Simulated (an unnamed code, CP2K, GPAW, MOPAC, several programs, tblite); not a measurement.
# MgTe: cheap methods against density-functional theory, part 2 of 2

Aim: run MgTe through methods of unlike cost and see what each gets, and at what price.

Several programs; a static lattice, no spin polarisation. The steps go on from the part before.

### 6 PBE/SZV (small basis, CP2K 2026.2)

The input, run.inp:

```
&GLOBAL
 PROJECT run
 RUN_TYPE ENERGY_FORCE
 PRINT_LEVEL LOW
&END GLOBAL
&FORCE_EVAL
 METHOD QS
 STRESS_TENSOR ANALYTICAL
 &DFT
  BASIS_SET_FILE_NAME BASIS_MOLOPT
  POTENTIAL_FILE_NAME GTH_POTENTIALS
  &QS
   EXTRAPOLATION USE_GUESS
  &END QS
  &MGRID
   CUTOFF 700
   REL_CUTOFF 50
  &END MGRID
  &XC
   &XC_FUNCTIONAL PBE
   &END XC_FUNCTIONAL
  &END XC
  &KPOINTS
   SCHEME MONKHORST-PACK 5 5 5
   SYMMETRY F
   FULL_GRID F
  &END KPOINTS
  &SCF
   ADDED_MOS 8
   EPS_SCF 1e-6
   MAX_SCF 80
   &DIAGONALIZATION
   &END DIAGONALIZATION
   &MIXING
    METHOD BROYDEN_MIXING
    ALPHA 0.3
   &END MIXING
   &SMEAR
    METHOD FERMI_DIRAC
    ELECTRONIC_TEMPERATURE [K] 232
   &END SMEAR
   &PRINT
    &ITERATION_INFO
    &END ITERATION_INFO
   &END PRINT
  &END SCF
  &PRINT
   &BAND_STRUCTURE
    FILE_NAME bands.bs
    ADDED_MOS 6
    &KPOINT_SET
     UNITS B_VECTOR
     SPECIAL_POINT 0.00000000 0.00000000 0.00000000
     NPOINTS 0
    &END KPOINT_SET
    &KPOINT_SET
     UNITS B_VECTOR
     SPECIAL_POINT 0.50000000 0.00000000 0.50000000
     NPOINTS 0
    &END KPOINT_SET
    &KPOINT_SET
     UNITS B_VECTOR
     SPECIAL_POINT 0.62500000 0.25000000 0.62500000
     NPOINTS 0
    &END KPOINT_SET
    &KPOINT_SET
     UNITS B_VECTOR
     SPECIAL_POINT 0.37500000 0.37500000 0.75000000
     NPOINTS 0
    &END KPOINT_SET
    &KPOINT_SET
     UNITS B_VECTOR
     SPECIAL_POINT 0.50000000 0.50000000 0.50000000
     NPOINTS 0
    &END KPOINT_SET
    &KPOINT_SET
     UNITS B_VECTOR
     SPECIAL_POINT 0.50000000 0.25000000 0.75000000
     NPOINTS 0
    &END KPOINT_SET
    &KPOINT_SET
     UNITS B_VECTOR
     SPECIAL_POINT -0.07031200 0.00000000 0.07031300
     NPOINTS 0
    &END KPOINT_SET
    &KPOINT_SET
     UNITS B_VECTOR
     SPECIAL_POINT 0.00000000 0.50000000 0.50000000
     NPOINTS 0
    &END KPOINT_SET
    &KPOINT_SET
     UNITS B_VECTOR
     SPECIAL_POINT 0.25000000 0.00000000 0.00000000
     NPOINTS 0
    &END KPOINT_SET
    &KPOINT_SET
     UNITS B_VECTOR
     SPECIAL_POINT 0.00000000 0.25000000 0.00000000
     NPOINTS 0
    &END KPOINT_SET
    &KPOINT_SET
     UNITS B_VECTOR
     SPECIAL_POINT 0.00000000 0.00000000 0.25000000
     NPOINTS 0
    &END KPOINT_SET
    &KPOINT_SET
     UNITS B_VECTOR
     SPECIAL_POINT 0.25000000 0.25000000 0.00000000
     NPOINTS 0
    &END KPOINT_SET
    &KPOINT_SET
     UNITS B_VECTOR
     SPECIAL_POINT 0.25000000 0.00000000 0.25000000
     NPOINTS 0
    &END KPOINT_SET
    &KPOINT_SET
     UNITS B_VECTOR
     SPECIAL_POINT 0.00000000 0.25000000 0.25000000
     NPOINTS 0
    &END KPOINT_SET
    &KPOINT_SET
     UNITS B_VECTOR
     SPECIAL_POINT 0.25000000 0.25000000 0.25000000
     NPOINTS 0
    &END KPOINT_SET
   &END BAND_STRUCTURE
  &END PRINT
 &END DFT
 &SUBSYS
  &CELL
   A 4.20787133 0.00000000 0.00000000
   B 2.10393566 3.64412347 0.00000000
   C 2.10393566 1.21470782 3.43571255
  &END CELL
  &COORD
   SCALED
   Mg -0.00000000 0.00000000 0.00000000
   Te 0.50000000 0.50000000 0.50000000
  &END COORD
  &KIND Mg
   BASIS_SET SZV-MOLOPT-SR-GTH
   POTENTIAL GTH-PBE
  &END KIND
  &KIND Te
   BASIS_SET SZV-MOLOPT-SR-GTH
   POTENTIAL GTH-PBE
  &END KIND
 &END SUBSYS
 &PRINT
  &STRESS_TENSOR
  &END STRESS_TENSOR
  &FORCES
  &END FORCES
 &END PRINT
&END FORCE_EVAL
```

Launch:

```console
> cp2k.psmp -i run.inp
```

Log, cut to the lines that bear on the results:

```text
[...]
 CP2K| version string:                                       CP2K version 2026.2
[...]
                             - Atoms:                                          2
[...]
                             - Spherical basis functions:                      9
[...]
 Number of electrons:                                                         16
[...]
     1 NoMix/Diag. 0.30E+00     1.63594477       -71.5652462520 -7.16E+01
[...]
    11 Broy./Diag. 0.30E+00     0.00000004       -71.3610399759 -7.15E-07
  *** SCF run converged in    11 steps ***
[...]
  Overlap energy of the core charge distribution:               0.00000000000000
  Self energy of the core charge distribution:               -164.00829217110874
  Core Hamiltonian energy:                                     47.42766383563954
  Hartree energy:                                              55.79795320842697
  Exchange-correlation energy:                                -10.57833544927307
  Electronic entropic energy:                                  -0.00002939955817
  Fermi energy:                                                 0.24456983358574
  Total energy:                                               -71.36103997591600
  Total energy (extrapolated to T->0):                        -71.36102527613691
[...]
 ENERGY| Total FORCE_EVAL ( QS ) energy [hartree]            -71.361039857745254
 FORCES| Atomic forces [hartree/bohr]
 FORCES|   Atom     x               y               z               |f|
 FORCES|      1 -6.19211436E-14 -2.34833903E-14 -3.68437637E-14   7.57836431E-14
 FORCES|      2 -5.48888026E-15  2.67480042E-15 -1.48936440E-15   6.28494790E-15
 FORCES| Sum    -6.74100239E-14 -2.08085899E-14 -3.83331281E-14
 FORCES| Total atomic force                                       8.02903322E-14
 STRESS| Analytical stress tensor [bar]
 STRESS|                        x                   y                   z
 STRESS|      x        6.26308238107E+04   1.55654211125E+03   1.10064147465E+03
 STRESS|      y        1.55654211125E+03   6.08335733300E+04   6.35639778562E+02
 STRESS|      z        1.10064147465E+03   6.35639778562E+02   6.03839492303E+04
 STRESS| 1/3 Trace                                             6.12827821236E+04
 STRESS| Determinant                                           2.29823155741E+14
[...]
```

No gap; pressure 6.1 GPa.

Further single points at scaled volumes (the reference cell, shape and fractional coordinates held; logs not shown):

```csv
volume (Å³/atom),"energy (meV/atom, from the lowest)"
23.18,270.7
24.76,147.8
26.34,69.5
27.92,23.2
29.50,0.0
```

The lowest point lies at the end of the range, so no fit is made.

### 7 coarse PBE (low cutoff and mesh, the unnamed code)

The input, input.yaml:

```yaml
crystal:
  lattice:
    - [0.0, 2.9754143507, 2.9754143507]
    - [2.9754143507, 0.0, 2.9754143507]
    - [2.9754143507, 2.9754143507, 0.0]
  atoms:
    - { symbol: Mg, position: [0.0, 0.0, 0.0] }
    - { symbol: Te, position: [0.5, 0.5, 0.5] }
kpoints:
  mp_grid: { grid: [4, 4, 4] }
  band_path:
    path:
      - [0.0, 0.0, 0.0]
      - [0.5, 0.0, 0.5]
      - [0.625, 0.25, 0.625]
      - [0.375, 0.375, 0.75]
      - [0.5, 0.5, 0.5]
      - [0.5, 0.25, 0.75]
      - [-0.070312, 0.0, 0.070313]
      - [0.0, 0.5, 0.5]
    npoints: 1
hamiltonian:
  xc: pbe
scf:
  occupations: { method: fermi_dirac, width: 0.02 }
  n_extra_bands: 4
output:
  forces: true
  stress: true
  eigenvalues: true
basis:
  ecutwfc: 260
```

Launch:

```console
> dft run input.yaml --threads 2 --pin off --max-ram 2764MiB --backend cpu --events-out ev --progress --plain --runs-dir out
```

Log, cut to the lines that bear on the results:

```text
Warning: basis.ecutwfc = 260 eV is below the records' recommended 420 eV, and the density's cutoff is lower with it unless basis.ecutrho_ratio is high enough to keep the records' density cutoff: compare with a run at a higher cutoff
Warning: RAYON_NUM_THREADS=2 ignored (pool sized by the plan → 2); use --threads N
scf.n_extra_bands = 4 over 13 filled bands (N_el = 26.0): the run solves 17 bands
[...]
Pseudopotentials: kind: paw
Pseudopotential: Mg, paw, valence charge 10, recommended cutoff 420 eV (normal), Mg.paw
Pseudopotential: Te, paw, valence charge 16, recommended cutoff 420 eV (normal), Te.paw
Functional definition: PBE
[...]
Crystal: 2 atoms, lattice volume = 52.683 Å³
Basis set: ecut = 260 eV, 531 PW (Γ), exchange–correlation on 48×48×48 points (8 copies of the dense FFT grid, shifted against one another)
Bands: 17, of which v1, the nominal top of the filled ones, is band 13 counted from 1 (12 counted from 0)
Symmetry: 48 space group operations
Space group: Fm-3m (ITA 225), of the structure as read, at distance tolerance 3.7e-5 Å
k-points: 8 of 64
[...]
SCF iter   1: F=—  HF=-8904.659779 eV  |F-HF|=—  |Δ(HF+E_count)|=         —  Δρ=6.82e-3  dr2=8.67e-3  ethr=1.77e-3  ⟨swp⟩=5.9  Hψ=646  notcnv=0
[...]
SCF iter   6: F=-8904.647652 eV  HF=-8904.647652 eV  |F-HF|=7.37e-10  |Δ(HF+E_count)|=   2.83e-8  Δρ=1.65e-6  dr2=1.05e-9  ethr=3.85e-10  ⟨swp⟩=5.0  Hψ=551  notcnv=0
[...]
NSCF: frozen V_eff on 8 k-points
SCF converged after 6 iterations
Free energy (F): -8904.647652 eV
[...]
E sigma→0 (E₀):  -8904.647652 eV
Entropy (-TS):   -0.000001 eV (-0.000 meV/atom)
Fermi energy:    7.894152 eV
[...]
--- Forces (eV/Å), atoms counted from 1 ---
  atom   1  Mg    -0.00000000     0.00000000     0.00000000
  atom   2  Te     0.00000000    -0.00000000     0.00000000
[...]
--- Stress (GPa, compression-positive) ---
        1.081024      -0.000000       0.000000
       -0.000000       1.081024       0.000000
        0.000000       0.000000       1.081024
  P = ⅓ Tr σ = 1.0810 GPa (10.810 kbar)
--- Band table (eV; the first three rows and the last of 8) ---
  k-point 0: bands = ["-68.6552", "-35.4114", "-35.4114", "-35.4114", "-28.2642", "-28.2642", "-28.2616", "-28.2616", "-28.2616", "-3.7414", "7.6789", "7.6789", "7.6789", "9.8272", "13.7027", "13.7027", "13.7027"]
[...]
```

Wall time 0.59 s (2 threads of AMD EPYC 7R43 (Zen 3), shared host); peak memory 0.3 GiB.

Gap 0.42 eV; pressure 1.1 GPa.

Further single points at scaled volumes (the reference cell, shape and fractional coordinates held; logs not shown):

```csv
volume (Å³/atom),"energy (meV/atom, from the lowest)"
24.23,45.1
25.29,20.7
26.34,6.4
27.40,0.0
28.45,21.5
29.50,45.4
```

No fit is made from these points.

### 8 r2SCAN (plane waves, the unnamed code)

Edit input.yaml of step 7 so:

```diff
@@ -9,3 +9,3 @@
 kpoints:
-  mp_grid: { grid: [4, 4, 4] }
+  mp_grid: { grid: [8, 8, 8] }
   band_path:
@@ -22,5 +22,5 @@
 hamiltonian:
-  xc: pbe
+  xc: r2scan
 scf:
-  occupations: { method: fermi_dirac, width: 0.02 }
+  occupations: { method: fixed }
   n_extra_bands: 4
@@ -30,3 +30 @@
   eigenvalues: true
-basis:
-  ecutwfc: 260
```

Launch:

```console
> dft run input.yaml --threads 2 --pin off --max-ram 2764MiB --backend cpu --events-out ev --progress --plain --runs-dir out
```

Log:

```text
Warning: RAYON_NUM_THREADS=2 ignored (pool sized by the plan → 2); use --threads N
scf.n_extra_bands = 4 over 13 filled bands (N_el = 26.0): the run solves 17 bands
Engine: dft, x86_64-unknown-linux-gnu
[... 1 set-up line as earlier in the session ...]
Pseudopotential: Mg, paw, valence charge 10, recommended cutoff 500 eV (meta_gga), Mg.paw
Pseudopotential: Te, paw, valence charge 16, recommended cutoff 500 eV (meta_gga), Te.paw
Functional definition: r2SCAN
  parameter k0 = 0.174
  parameter k1 = 0.065
  parameter a1 = 4.9479
  exchange = r2scan_x(k0 = k0, k1 = k1, a1 = a1)
  correlation = r2scan_c
Crystal: 2 atoms, lattice volume = 52.683 Å³
Basis set: ecut = 500 eV, 1363 PW (Γ), exchange–correlation on 128×128×128 points (64 copies of the dense FFT grid, shifted against one another)
Bands: 17, of which v1, the nominal top of the filled ones, is band 13 counted from 1 (12 counted from 0)
[... 2 set-up lines as earlier in the session ...]
k-points: 29 of 512
Non-local potential: Mg, projectors of the file, l = 0: 3, l = 1: 2, l = 2: 1
Non-local potential: Te, projectors of the file, l = 0: 2, l = 1: 2, l = 2: 2, l = 3: 2
PAW form: soft (Blöchl's): semilocal exchange-correlation on the pseudo side does not see the compensation charge
PAW frozen core: Mg, regenerated for the run's functional (the file was generated under x = pbe(κ = 0.804, μ = 0.2195149727645171), c = pbe(β = 0.06672455060314922))
PAW frozen core: Te, regenerated for the run's functional (the file was generated under x = pbe(κ = 0.804, μ = 0.2195149727645171), c = pbe(β = 0.06672455060314922))
PAW one-centre angular grid: Mg, 302 points (default); XC on 224 Gauss nodes
PAW one-centre angular grid: Te, 590 points (default); XC on 160 Gauss nodes
Initial density: superposition of atomic densities (neutral atoms: chi_scale 0, normalization atom), corrected by the library's trained network
Initial wavefunctions: pseudopotential atomic-orbital guess
Functional: x = r2scan, c = r2scan; τ floored in thin density (d = 2e-4 eV/Å³)
SCF iter   1: F=—  HF=-8923.172668 eV  |F-HF|=—  |Δ(HF+E_count)|=         —  Δρ=5.31e-3  dr2=6.74e-3  dr2_τ=1.67e-3  ethr=1.77e-3  ⟨swp⟩=4.7  Hψ=2428  notcnv=0  defer=48
preconditioner: auto → none  [insulator: Δε(μ)=0.920 eV  Ē_g=10.238 eV  n_scr=14 (ndim 8)  ℏωp=14.5 eV  f_vac=0.000  ε∞_Penn≈3.0]
SCF iter   2: F=—  HF=-8923.207176 eV  |F-HF|=—  |Δ(HF+E_count)|=   3.45e-2  Δρ=2.12e-3  dr2=2.41e-3  dr2_τ=3.58e-5  ethr=2.59e-5  ⟨swp⟩=2.9  Hψ=1213  notcnv=0  defer=51
SCF iter   3: F=—  HF=-8923.207756 eV  |F-HF|=—  |Δ(HF+E_count)|=   5.80e-4  Δρ=5.82e-4  dr2=2.14e-4  dr2_τ=5.74e-6  ethr=9.26e-6  ⟨swp⟩=2.7  Hψ=697  notcnv=0  defer=53
SCF iter   4: F=—  HF=-8923.207706 eV  |F-HF|=—  |Δ(HF+E_count)|=   4.95e-5  Δρ=1.83e-4  dr2=8.73e-6  dr2_τ=4.18e-7  ethr=8.24e-7  ⟨swp⟩=2.0  Hψ=817  notcnv=0  defer=53
SCF iter   5: F=—  HF=-8923.207713 eV  |F-HF|=—  |Δ(HF+E_count)|=   7.37e-6  Δρ=3.35e-5  dr2=4.42e-7  dr2_τ=9.11e-9  ethr=3.36e-8  ⟨swp⟩=2.0  Hψ=870  notcnv=0  defer=2
SCF iter   6: F=-8923.207714 eV  HF=-8923.207714 eV  |F-HF|=5.15e-9  |Δ(HF+E_count)|=   2.05e-7  Δρ=4.27e-6  dr2=1.76e-8  dr2_τ=1.36e-10  ethr=3.85e-10  ⟨swp⟩=7.6  Hψ=2428  notcnv=0
SCF 1 converged in 6 iterations: F = -8923.207714 eV  dr2 = 1.76e-8
NSCF: frozen V_eff on 8 k-points
SCF converged after 6 iterations
Free energy (F): -8923.207714 eV
Harris-Foulkes:  -8923.207714 eV  (|F-HF|=5.15e-9)
Internal energy: -8923.207714 eV  (E = F + TS)
E sigma→0 (E₀):  -8923.207714 eV
Fermi energy:    7.463327 eV
--- Per-component energies (eV) ---
  E_band       = -627.885722
  E_kinetic    = 256.768977
  E_local      = -2794.045767  (includes V_loc(G=0)·N_el)
  E_nonlocal   = -214.156107
  E_hartree    = 1351.814523
  E_xc         = -143.009211
  E_vxc        = -151.687959  (∫ρ·V_xc dr)
  E_paw        = -4984.145335  (= ΣΔE_a)
  E_vpaw       = -437.617169  (= ΣTr[D̂ρ^β])
  E_aug_tail   = -0.000037  (compensation charges beyond the density's cutoff)
  E_vtau       = 9.225515  (kinetic-family band-sum trace: ∫τ·v_τ [+ j·A + Jᵃ·Aᵃ] dr)
  E_ewald      = -2396.693404
  E_core_change = 0.258647  (= ΣΔE_core)
  E_smearing   = -0.000000  (= −TS)
  E_closure    = 0.000000  (closes the sum)
  Σ components = -8923.207714   (vs F -8923.207714, Δ=0.00e0)
--- Forces (eV/Å), atoms counted from 1 ---
  atom   1  Mg    -0.00000000     0.00000000     0.00000000
  atom   2  Te     0.00000000    -0.00000000    -0.00000000
  max |Σ_I F_I| component: 3.97e-29 eV/Å
--- Stress (GPa, compression-positive) ---
       -0.042423       0.000000       0.000000
        0.000000      -0.042423       0.000000
        0.000000       0.000000      -0.042423
  P = ⅓ Tr σ = -0.0424 GPa (-0.424 kbar)
--- Band table (eV; the first three rows and the last of 29) ---
  k-point 0: bands = ["-71.6095", "-36.7056", "-36.7056", "-36.7056", "-28.9561", "-28.9561", "-28.9405", "-28.9405", "-28.9405", "-4.3194", "7.4633", "7.4633", "7.4633", "10.5330", "14.0006", "14.0006", "14.0006"]
  k-point 1: bands = ["-71.6095", "-36.7058", "-36.7057", "-36.7057", "-28.9560", "-28.9560", "-28.9403", "-28.9402", "-28.9402", "-4.1840", "6.3249", "7.3684", "7.3684", "11.3311", "13.8780", "14.1740", "14.1740"]
  k-point 2: bands = ["-71.6095", "-36.7061", "-36.7058", "-36.7058", "-28.9558", "-28.9558", "-28.9400", "-28.9396", "-28.9396", "-3.8154", "4.5510", "7.1646", "7.1646", "11.6048", "13.3775", "13.3775", "14.7278"]
  k-point 28: bands = ["-71.6095", "-36.7063", "-36.7063", "-36.7061", "-28.9566", "-28.9550", "-28.9393", "-28.9393", "-28.9371", "-2.7297", "4.1911", "4.1911", "4.7747", "11.2184", "13.3845", "14.4748", "14.4748"]
```

It took 2.8 s on 2 threads of AMD EPYC 7R43 (Zen 3), shared host; peak memory 0.49 GiB.

Gap 1.00 eV; pressure 0.0 GPa.

An earlier relaxation at this level, not shown, gives 26.34 Å³ an atom.

Further single points at scaled volumes (its own cell, shape and fractional coordinates held; logs not shown):

```csv
volume (Å³/atom),"energy (meV/atom, from the lowest)"
24.76,16.4
25.55,3.9
26.34,0.0
27.13,3.5
27.92,13.4
```

A third-order Birch-Murnaghan fit gives V₀ = 26.34 Å³ an atom and B₀ = 50 GPa, with shape and fractional coordinates held.

### 9 The ladder

Run the same way but not shown above: PM7, GFN2-xTB (tblite), GLLB-SC, PBE.

Gap and time are those of the single point on the reference cell; the volume comes from each method's relaxation, or else from its energy curve; the modulus is at fixed shape. Times are rough (shared host). GLLB-SC's gap includes its derivative discontinuity.

```csv
method,kind,gap (eV),volume (Å³/atom),B₀ (GPa),atoms computed,CPU time
PM6,semi-empirical,–,–,–,64,–
PM7,semi-empirical,–,–,–,64,–
GFN1-xTB (tblite),tight binding,0.09,–,–,64,–
GFN2-xTB (tblite),tight binding,0.49,–,–,64,–
PBE/DZVP,small basis,0.25,27.71,44,2,–
PBE/single-zeta,small basis,0.48,–,–,2,–
PBE/SZV,small basis,0.00,–,–,2,–
coarse PBE,low cutoff and mesh,0.42,–,–,2,0.92 s
GLLB-SC,model potential,1.80,–,–,2,–
PBE,plane waves,0.45,26.69,46,2,1.8 s
r2SCAN,plane waves,1.00,26.34,50,2,5.2 s
```

### 10 What came out

The summary covers parts 1 to 2.

| quantity | value |
| --- | --- |
| r2SCAN | gap 1.00 eV, 26.34 Å³/atom, B₀ 50 GPa |
| gap: nearest and farthest of the other methods | GFN2-xTB (tblite), PBE/single-zeta (about 0.51 eV off); PBE/SZV (-1.00 eV) |

In words: For the gap (full PBE left aside), GFN2-xTB (tblite), PBE/single-zeta tie for nearest to r2SCAN; PBE/SZV is farthest. A minimal basis or a coarse cutoff and mesh shifts results by its own error, so closeness to r2SCAN can be chance. Cluster runs see only the k-points that fold onto the zone centre, so their gaps can miss the band edges. GLLB-SC is compared with its derivative discontinuity added. PM7, PM6 ended in an unphysical state and are left out of the comparison. No volume is given for GFN1-xTB (tblite), GFN2-xTB (tblite), PBE/single-zeta, PBE/SZV, coarse PBE, which can hide a larger miss. Overlaps count as a gap of zero in the misses; they are PBE/SZV -1.21 eV. PBE/SZV disagrees with r2SCAN even on whether there is a gap. r2SCAN is a yardstick, not the truth: it usually gives gaps below the measured ones. Spin-orbit coupling is left out throughout.
